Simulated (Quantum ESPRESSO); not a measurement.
## ZrO2 under changes of volume

One of the cells (11.951 Å³/atom); the others are scaled copies at fixed shape and fractional positions:

```
Zr O
1.0
     7.66609    0.00000    0.00000
     0.00000    3.44779    0.00000
     0.00000    0.00000    5.42584
Zr O
4 8
Direct
  0.16957 0.75000 0.85605
  0.66957 0.75000 0.64395
  0.33043 0.25000 0.35605
  0.83043 0.25000 0.14395
  0.89002 0.75000 0.89155
  0.64336 0.25000 0.86905
  0.14336 0.25000 0.63095
  0.39002 0.75000 0.60845
  0.60998 0.25000 0.39155
  0.85664 0.75000 0.36905
  0.35664 0.75000 0.13095
  0.10998 0.25000 0.10845
```

Measurements of this composition are mostly on another form, of space group No. 14.

| Quantity | Value |
| --- | --- |
| Program | Quantum ESPRESSO 7.5 |
| Functional | LDA |
| Potentials or basis | GBRV 1.5 LDA |
| Cutoff | 612 eV |
| Density cutoff | 4898 eV |
| k mesh | 3 × 7 × 4 |
| Occupations | fermi-dirac, width 0.05 eV |
| Spin | no spin polarisation |

```csv
volume (Å³/atom),energy over the lowest point (meV/atom),pressure (GPa),gap on the mesh (eV),largest force (eV/Å)
11.234,?,?,?,?
11.473,0.00,1.4,4.21,0.173
11.712,1.41,-3.6,4.14,0.053
11.951,9.90,-8.0,4.07,0.261
12.190,24.73,-12.1,4.00,0.455
12.429,45.25,-15.7,3.93,0.634
12.668,70.90,-18.9,3.86,0.800
```

Q: What does the run at 11.234 Å³/atom give?

A: Energy over the lowest point 6.46 meV/atom; pressure 7.0 GPa; gap on the mesh 4.29 eV; largest force 0.417 eV/Å.

Worked out: A Birch-Murnaghan fit of order 3 (a polynomial in V^(-2/3)) to the other rows has its minimum at 11.55 Å³/atom with B0 = V·E''(V) = 246 GPa and B' = 4.2 at fixed shape and positions, which overstates the stiffness. It gives 6.46 meV/atom at 11.234 Å³/atom, against the run's 6.46, and -dE/dV = 7.2 GPa, against 7.0. A straight line through the other rows of the gap, of slope -3.53 eV per unit of ln V, extrapolates to 4.29 eV, against the run's 4.29.

Energies are extrapolated to zero smearing.

Caveats: an odd mesh through Γ misses points on the zone boundary, where band edges often lie. Spin-orbit coupling on Zr is left out.

Cost: 7 timed runs behind this (LDA single point; inputs of 12 atoms) took 79 to 91 s of wall time each (median 84 s), on 2 MPI ranks of Arm Neoverse V2. Launch command: `OMP_NUM_THREADS=1 mpirun -n 2 pw.x -nk 2 -in pw.in > pw.out`. The hosts were shared with other jobs, which can slow a run.
